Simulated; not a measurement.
## What moves the pressure of YTl?

```yaml
crystal:
  lattice:
    - [3.75100, 0.00000, 0.00000]
    - [0.00000, 3.75100, 0.00000]
    - [0.00000, 0.00000, 3.75100]
  atoms:
    - { symbol: Y, position: [0.50000, 0.50000, 0.50000] }
    - { symbol: Tl, position: [0.00000, 0.00000, 0.00000] }
```

Atoms are numbered in the order listed.

The cell is COD entry 1527195, as deposited and not checked against the literature; nothing was relaxed.

Theory: DFT, PBE, all-electron LAPW, scalar-relativistic.

Numerical set-up: a Γ-centred 11×11×11 k mesh, Fermi–Dirac smearing of 0.08 eV, basis error target 0.25 meV/atom, no spin polarisation.

Spin–orbit coupling is off unless a change turns it on.

In this reference run the pressure is 2.4 GPa (positive in compression). Each change below is made alone, on the same k mesh, with fractional coordinates held unless an atom is moved; x, y and z are the Cartesian axes.

Task: Order the changes by the shift of the pressure, most negative first.
A. functional lda
B. volume scaled by 1.02
C. atom 1 (Y) moved by (0.0500, 0.0000, 0.0000) Å
D. no relativity
E. functional r2scan
F. volume scaled by 0.98

Result: A (-5.4 GPa), B (-1.2 GPa), E (-0.9 GPa), C (0.0 GPa), F (+1.4 GPa), D (+4.1 GPa).

Cost: 7 timed runs behind this (inputs of 2 atoms) needed 24 to 74 s of wall time each (median 28 s), on one thread of Arm Neoverse V2 (where recorded). Some hosts were shared, so the times are rough. The program was a development build.
